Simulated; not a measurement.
**Cs2SiAs2: reading a single point**

```xyz
10
Lattice="0.0000 0.0000 6.3881 7.1766 -3.7667 3.1940 7.1766 3.7667 -3.1940" Properties=species:S:1:pos:R:3 pbc="T T T"
Cs    5.0653    2.5282    0.0000
Cs    9.2880   -2.5282    6.3881
Cs    5.0653   -2.5282    3.1940
Cs    9.2880    2.5282    3.1940
Si    7.1766    0.0000    1.5970
Si    7.1766    0.0000    4.7911
As    8.4828   -1.1616    3.1940
As    5.8705    1.1616    3.1940
As    8.4828    1.1616    0.0000
As    5.8705   -1.1616    6.3881
```

The numbers come from plane-wave PAW DFT: r2SCAN, no spin polarisation, 500 eV, 5×5×5 Γ-centred k points, fermi-dirac occupations (width 0.1 eV). Nothing was relaxed.

Question: Where is the largest force?

Answer: The largest is on As7 (and as large on other atoms): 0.25 eV/Å, components (0.17, -0.18, 0.00). It makes 137° with the line to a nearest neighbour, Si5 at 2.37 Å, pointing away from it.

Question: How is the charge shared?

Answer: Bader charges in e: Cs +0.74, Si +1.17, As -1.32. In the mean Si gives up most and As takes most.

Question: Is the cell too large or too small?

Answer: The pressure is 1.3 GPa (compression positive), so with the atoms held at these fractions the cell would first expand.

Question: Is there a gap, and of what kind?

Answer: The gap is 1.48 eV, indirect (the least direct gap found is 1.82 eV). A semilocal functional usually gives too small a gap.

Question: Is it stable against the elements?

Answer: -0.60 eV an atom against the elements' usual phases (free molecules for gases, crystals otherwise, with no correction for O₂ or N₂), so it is bound against them; other compounds may still compete. Relaxing would lower it.

Origin: a database entry at a rescaled volume.

The run behind this (10 atoms in its input) needed 3.9 min on one thread (processor not recorded). The program was a development build.
